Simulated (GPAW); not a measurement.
# K2Se (Fm-3m) in GPAW: convergence with k mesh

Aim: find how far k mesh must go before the results for K2Se settle, at PBE. This setting moves, with any that are tied to it; all else stays.

All numbers are computed with GPAW 26.7.0; they aren't measurements. Logs are shortened: lines on timing, memory, paths and dates and some standing lists are left out, and cuts for length are marked. The log counts tension as positive stress, the text compression.

### 1 Starting point

The structure is cubic, space group Fm-3m (No. 225). The conventional cell has a = 7.676 Å, b = 7.676 Å, c = 7.676 Å, α = 90.00°, β = 90.00°, γ = 90.00°. Se (site symmetry m-3m) is surrounded by 8 K at 3.32 Å. K (site symmetry -43m) has 4 Se at 3.32 Å as nearest neighbours.

### 2 With k mesh 2 × 2 × 2

File run.py:

```python
from ase.dft.bandgap import bandgap
from ase.io import read, write
from ase.units import GPa
from gpaw import GPAW, PW, setup_paths

setup_paths.insert(0, '.')

atoms = read('K2Se.xyz')

calc = GPAW(mode=PW(600),
            xc='PBE',
            kpts={'size': (2, 2, 2), 'gamma': True},
            occupations={'name': 'fermi-dirac', 'width': 0.05},
            setups={'K': 'jth', 'Se': 'jth'},
            nbands=-10,
            convergence={'density': 1e-05, 'energy': 1e-05},
            maxiter=100,
            txt='gpaw.txt')
atoms.calc = calc
energy = atoms.get_potential_energy()
forces = atoms.get_forces()
stress = atoms.get_stress()
calc.write('gs.gpw')
write('result.traj', atoms)
print(f'Energy: {energy:.6f} eV')
print('Forces (eV/A):')
print(forces.round(4))
print('Stress (GPa):', (stress / GPa).round(3))
print('Fermi level:', round(calc.get_fermi_level(), 4), 'eV')
print(f'Gap: {bandgap(calc)[0]:.4f} eV, direct: {bandgap(calc, direct=True)[0]:.4f} eV')
```

File K2Se.xyz:

```xyz
3
Lattice="0.0000000000 3.8380000000 3.8380000000 3.8380000000 0.0000000000 3.8380000000 3.8380000000 3.8380000000 0.0000000000" Properties=species:S:1:pos:R:3 pbc="T T T"
Se     0.0000000000      0.0000000000      0.0000000000
K      5.7570000000      5.7570000000      5.7570000000
K      1.9190000000      1.9190000000      1.9190000000
```

Potentials or basis: JTH PAW 2.0, PBE, pw.

On the command line:

```console
$ OMP_NUM_THREADS=1 python run.py
```

Run time: 8.2 s. Hardware: 1 thread of AMD EPYC 7R43 (Zen 3), shared host; peak memory 0.18 GiB.

Results:

```
Free energy            : -8.8517 eV
Pressure               : 1.3 GPa
Band gap on the k mesh : 2.06 eV, indirect (least direct gap 2.19 eV)
```

### 3 With k mesh 3 × 3 × 3

Edit run.py of step 2 so:

```diff
@@ -11,3 +11,3 @@
             xc='PBE',
-            kpts={'size': (2, 2, 2), 'gamma': True},
+            kpts={'size': (3, 3, 3), 'gamma': True},
             occupations={'name': 'fermi-dirac', 'width': 0.05},
```

K2Se.xyz is that of step 2.

Potentials or basis: JTH PAW 2.0, PBE, pw.

On the command line:

```console
$ OMP_NUM_THREADS=1 python run.py
```

Run time: 9.2 s. Hardware: 1 thread of AMD EPYC 7R43 (Zen 3), shared host; peak memory 0.18 GiB.

Results:

```yaml
Free_energy: -8.9521 eV
Pressure: 1.2 GPa
Band_gap_on_the_k_mesh: 2.13 eV, indirect (least direct gap 2.25 eV)
```

### 4 With k mesh 4 × 4 × 4

Edit run.py of step 3 so:

```diff
@@ -11,3 +11,3 @@
             xc='PBE',
-            kpts={'size': (3, 3, 3), 'gamma': True},
+            kpts={'size': (4, 4, 4), 'gamma': True},
             occupations={'name': 'fermi-dirac', 'width': 0.05},
```

K2Se.xyz is that of step 3.

On the command line:

```console
$ OMP_NUM_THREADS=1 python run.py
```

Run time: 13 s. Hardware: 1 thread of AMD EPYC 7R43 (Zen 3), shared host; peak memory 0.19 GiB.

It converged, with:

```
Free energy            : -8.9564 eV
Pressure               : 1.2 GPa
Band gap on the k mesh : 2.12 eV, indirect (least direct gap 2.25 eV)
```

### 5 With k mesh 5 × 5 × 5

Edit run.py of step 4 so:

```diff
@@ -11,3 +11,3 @@
             xc='PBE',
-            kpts={'size': (4, 4, 4), 'gamma': True},
+            kpts={'size': (5, 5, 5), 'gamma': True},
             occupations={'name': 'fermi-dirac', 'width': 0.05},
```

K2Se.xyz is that of step 4.

On the command line:

```console
$ OMP_NUM_THREADS=1 python run.py
```

It took 14 s on 1 thread of AMD EPYC 7R43 (Zen 3), shared host; peak memory 0.19 GiB.

It converged, with:

* Free energy: -8.9568 eV
* Pressure: 1.2 GPa
* Band gap on the k mesh: 2.12 eV, indirect (least direct gap 2.25 eV)

### 6 With k mesh 6 × 6 × 6

Edit run.py of step 5 so:

```diff
@@ -11,3 +11,3 @@
             xc='PBE',
-            kpts={'size': (5, 5, 5), 'gamma': True},
+            kpts={'size': (6, 6, 6), 'gamma': True},
             occupations={'name': 'fermi-dirac', 'width': 0.05},
```

K2Se.xyz is that of step 5.

Potentials or basis: JTH PAW 2.0, PBE, pw.

On the command line:

```console
$ OMP_NUM_THREADS=1 python run.py
```

Run time: 19 s. Hardware: 1 thread of AMD EPYC 7R43 (Zen 3), shared host; peak memory 0.2 GiB.

The run converged. Its results:

```
Free energy            : -8.9569 eV
Pressure               : 1.2 GPa
Band gap on the k mesh : 2.12 eV, indirect (least direct gap 2.25 eV)
```

### 7 With k mesh 7 × 7 × 7

Edit run.py of step 6 so:

```diff
@@ -11,3 +11,3 @@
             xc='PBE',
-            kpts={'size': (6, 6, 6), 'gamma': True},
+            kpts={'size': (7, 7, 7), 'gamma': True},
             occupations={'name': 'fermi-dirac', 'width': 0.05},
```

K2Se.xyz is that of step 6.

On the command line:

```console
$ OMP_NUM_THREADS=1 python run.py
```

It took 30 s on 1 thread of AMD EPYC 7R43 (Zen 3), shared host; peak memory 0.21 GiB.

The run converged. Its results:

* Free energy: -8.9569 eV
* Pressure: 1.2 GPa
* Band gap on the k mesh: 2.12 eV, indirect (least direct gap 2.25 eV)

### 8 With k mesh 8 × 8 × 8

Edit run.py of step 7 so:

```diff
@@ -11,3 +11,3 @@
             xc='PBE',
-            kpts={'size': (7, 7, 7), 'gamma': True},
+            kpts={'size': (8, 8, 8), 'gamma': True},
             occupations={'name': 'fermi-dirac', 'width': 0.05},
```

K2Se.xyz is that of step 7.

Potentials or basis: JTH PAW 2.0, PBE, pw.

On the command line:

```console
$ OMP_NUM_THREADS=1 python run.py
```

gpaw.txt:

```text
__  _  _
 | _ |_)|_||  |
 |__||  | ||/\| - 26.7.0

Input parameters:
  mode=PW(ecut=600.0),
  convergence={'density': 1e-05, 'energy': 1e-05},
  kpts=MonkhorstPack(size=(8, 8, 8), gamma=True),
  maxiter=100,
  nbands=-10,
  occupations=Occupations(name='fermi-dirac', width=0.05),
  setups={'K': 'jth', 'Se': 'jth'},
  xc=XC(name='PBE')

Diagonalizing LCAO Hamiltonian
Converting LCAO to pw mode

                         K

             K

       Se

Atoms  # Å, Bohr magnetons
|   | symbol |        x |        y |        z |    initial magnetic moments |
|---|--------|----------|----------|----------|-----------------------------|
| 0 |     Se | 0.000000 | 0.000000 | 0.000000 | ( 0.0000,  0.0000,  0.0000) |
| 1 |      K | 5.757000 | 5.757000 | 5.757000 | ( 0.0000,  0.0000,  0.0000) |
| 2 |      K | 1.919000 | 1.919000 | 1.919000 | ( 0.0000,  0.0000,  0.0000) |

Unit cell  # Å
| periodic |        x |        y |        z |  lengths |    angles |
|----------|----------|----------|----------|----------|-----------|
|      yes | 0.000000 | 3.838000 | 3.838000 | 5.427752 | 60.000000 |
|      yes | 3.838000 | 0.000000 | 3.838000 | 5.427752 | 60.000000 |
|      yes | 3.838000 | 3.838000 | 0.000000 | 5.427752 | 60.000000 |

Number of symmetries: 48
Symmetry operations  # r_c * U_cc + t_c -> r_c
|    | kind |            matrix            |
|----|------|------------------------------|
|  0 |  σ   |  1, 0, 0,  1, 0,-1,  1,-1, 0 |
|  1 |  C2  |  1, 0, 0,  1,-1, 0,  1, 0,-1 |
|  2 |  E   |  1, 0, 0,  0, 1, 0,  0, 0, 1 |
|  3 |  σ   |  1, 0, 0,  0, 0, 1,  0, 1, 0 |
|  4 |  C4  |  1, 0,-1,  1, 0, 0,  1,-1, 0 |
|  5 |  S6  |  1, 0,-1,  1,-1, 0,  1, 0, 0 |
|  6 |  σ   |  1, 0,-1,  0, 1,-1,  0, 0,-1 |
|  7 |  C3  |  1, 0,-1,  0, 0,-1,  0, 1,-1 |
|  8 |  S6  |  1,-1, 0,  1, 0, 0,  1, 0,-1 |
[... 149 lines left out ...]
  Backstep threshold: 4.0
  History deletion threshold: 6.0
  Fourier metric: weight=20.0, sigma=0.015

occupation numbers:
  Fermi-Dirac:
    width: 0.0500  # eV

poisson solver:
  ecut: 4800.0  # eV

xc functional:
  name: PBE with 2 nearest neighbor stencil

convergence criteria:
- Maximum integral of absolute [dens]ity change: 1e-05 electrons / valence electron
- Maximum [total energy] change in last 3 cyles: 1e-05 eV / valence electron
- Maximum integral of absolute [eigenst]ate change: 4e-08 eV^2 / valence electron
maximum number of iterations: 100

SCF iterations
|iter     | |      energy | eigst |  dens |
|---------|-|-------------|-------|-------|
|iter:   1| | -114.082963 | +1.05 |       |
|iter:   2| |  -99.060158 | +0.06 | -0.13 |
|iter:   3| |  -13.269560 | +0.95 | -0.17 |
|iter:   4| |   -9.502183 | -0.24 | -0.65 |
|iter:   5| |   -8.906381 | -1.45 | -0.90 |
|iter:   6| |   -8.961183 | -1.83 | -1.34 |
|iter:   7| |   -8.956701 | -2.96 | -2.18 |
|iter:   8| |   -8.956888 | -3.93 | -2.84 |
|iter:   9| |   -8.956908c| -5.07 | -3.15 |
|iter:  10| |   -8.956908c| -6.44 | -3.93 |
|iter:  11| |   -8.956908c| -7.09 | -4.54 |
|iter:  12| |   -8.956908c| -8.18c| -4.85 |
|iter:  13| |   -8.956908c| -8.69c| -5.26c|

Converged in 13 steps
Energy contributions relative to reference atoms: (reference = -98889.906279)

Energy contributions:
  Kinetic:          10.672341
  Coulomb:          -8.976444
  Zero:             -0.079389
  External:          0.000000
  Xc:              -10.573416
  Entropy:          -0.000000
  Spinorbit:         0.000000
  ----------------------------
  Free energy:      -8.956908
  Extrapolated:     -8.956908

dipole moment: (-43.587119, -43.587119, -43.587119)  # |e|*Ang

Fermi level: 1.526
Eigenvalues  # (at kpt = [0.000, 0.000, 0.000])
| band index |      eig [eV] | occ [0-2] |
|------------|---------------|-----------|
|          0 |       -29.009 |     2.000 |
|        ... |               |           |
|          4 |       -12.587 |     2.000 |
|          5 |       -12.409 |     2.000 |
|          6 |       -12.409 |     2.000 |
|          7 |       -12.409 |     2.000 |
|          8 |        -9.686 |     2.000 |
|          9 |         0.206 |     2.000 |
[... 8 lines left out ...]
|         18 |         8.083 |     0.000 |
|         19 |         8.083 |     0.000 |
|        ... |               |           |
|         21 |         9.977 |     0.000 |

Gap: 2.122 eV
Transition (v -> c):
  (s=0, k=24, n=11, [0.50, 0.50, 0.00]) -> (s=0, k=0, n=12, [0.00, 0.00, 0.00])
Direct/indirect transitions are different
Direct gap: 2.253 eV
Transition at: (s=0, k=0, n=11, [0.00, 0.00, 0.00])

Forces  # eV/Ang
|        x |        y |        z |
|----------|----------|----------|
|  0.00000 | -0.00000 |  0.00000 |  # Se   0
| -0.00000 | -0.00000 | -0.00000 |  # K    1
| -0.00000 | -0.00000 |  0.00000 |  # K    2

Stress tensor  # eV/Ang^3
|         x |         y |         z |
|-----------|-----------|-----------|
| -0.007638 |  0.000000 |  0.000000 |
|  0.000000 | -0.007638 | -0.000000 |
|  0.000000 | -0.000000 | -0.007638 |

# Writing to gs.gpw (mode='')
```

Wall time 41 s (1 thread of AMD EPYC 7R43 (Zen 3), shared host); peak memory 0.23 GiB.

Results:

- Free energy: -8.9569 eV
- Pressure: 1.2 GPa
- Band gap on the k mesh: 2.12 eV, indirect (least direct gap 2.25 eV)

### 9 The series at a glance

| k mesh | energy less the tightest run, at zero smearing (meV/atom) | pressure (GPa) | gap on the mesh (eV) | SCF cycles | CPU time (s) | peak memory (GiB) |
| --- | --- | --- | --- | --- | --- | --- |
| 2 × 2 × 2 | 35.08 | 1.29 | 2.060 | 13 | 8.2 | 0.18 |
| 3 × 3 × 3 | 1.61 | 1.22 | 2.126 | 13 | 9.2 | 0.18 |
| 4 × 4 × 4 | 0.18 | 1.22 | 2.121 | 13 | 13 | 0.19 |
| 5 × 5 × 5 | 0.02 | 1.22 | 2.123 | 13 | 14 | 0.19 |
| 6 × 6 × 6 | 0.00 | 1.22 | 2.121 | 13 | 19 | 0.2 |
| 7 × 7 × 7 | 0.00 | 1.22 | 2.122 | 13 | 27 | 0.21 |
| 8 × 8 × 8 | 0.00 | 1.22 | 2.122 | 13 | 36 | 0.23 |

Against the tightest run, the energy stays within 1 meV/atom from 4 × 4 × 4 on; the pressure stays within 0.1 GPa from 2 × 2 × 2 on; the gap on the mesh stays within 0.01 eV from 3 × 3 × 3 on. Meshes of other sizes hit other points, so gaps and Fermi surfaces needn't settle smoothly. The tightest run that finished is the yardstick and may itself not be fully converged.

Caveats: the program truncates these outside data sets.
